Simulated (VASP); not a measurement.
# In2Te3 under changes of volume

One of the cells (37.928 Å³/atom); the others are scaled copies at fixed shape and fractional positions:

```
Te In
1.0
    -2.22208    6.66177    3.20272
     2.22208   -6.66177    3.20272
     2.22208    6.66177   -3.20272
Te In
3 2
Direct
  0.37098 0.02343 0.34755
  0.97318 0.97318 0.00000
  0.67588 0.02343 0.65245
  0.07875 0.24005 0.83869
  0.40136 0.24005 0.16131
```

The cell is a database's computed one.

* Program: VASP 6.6.1
* Functional: PBE
* Potentials or basis: VASP PAW PBE potentials, release 64 (Te, In_d)
* Cutoff: 520 eV
* k mesh: 7 × 7 × 7
* Occupations: fermi-dirac, width 0.05 eV
* Spin: no spin polarisation

| volume (Å³/atom) | energy over the lowest point (meV/atom) | pressure (GPa) | largest force (eV/Å) |
| --- | --- | --- | --- |
| 36.380 | 16.01 | 2.5 | 0.538 |
| 37.154 | 6.22 | 1.6 | 0.368 |
| 37.928 | ? | ? | ? |
| 39.476 | 0.00 | -0.6 | 0.064 |
| 40.250 | 4.28 | -1.2 | 0.185 |

**Question.** What does the run at 37.928 Å³/atom give?

**Answer.** Energy over the lowest point 0.58 meV/atom; pressure 0.8 GPa; largest force 0.211 eV/Å.

Worked out: A Birch-Murnaghan fit of order 2 (a polynomial in V^(-2/3)) to the other rows has its minimum at 38.76 Å³/atom with B0 = V·E''(V) = 34 GPa at fixed shape and positions, which overstates the stiffness. It gives 0.60 meV/atom at 37.928 Å³/atom, against the run's 0.58, and -dE/dV = 0.8 GPa, against 0.8.

Energies are extrapolated to zero smearing.

Timing: 5 timed runs behind this (PBE equation of state; inputs of 5 atoms) needed 7.6 to 9.3 min of wall time each (median 8.6 min), on one MPI rank of AMD EPYC 9R45 (Zen 5). Launch command: `mpirun -np 1 vasp_std > vasp.out`. The hosts were shared with other jobs.
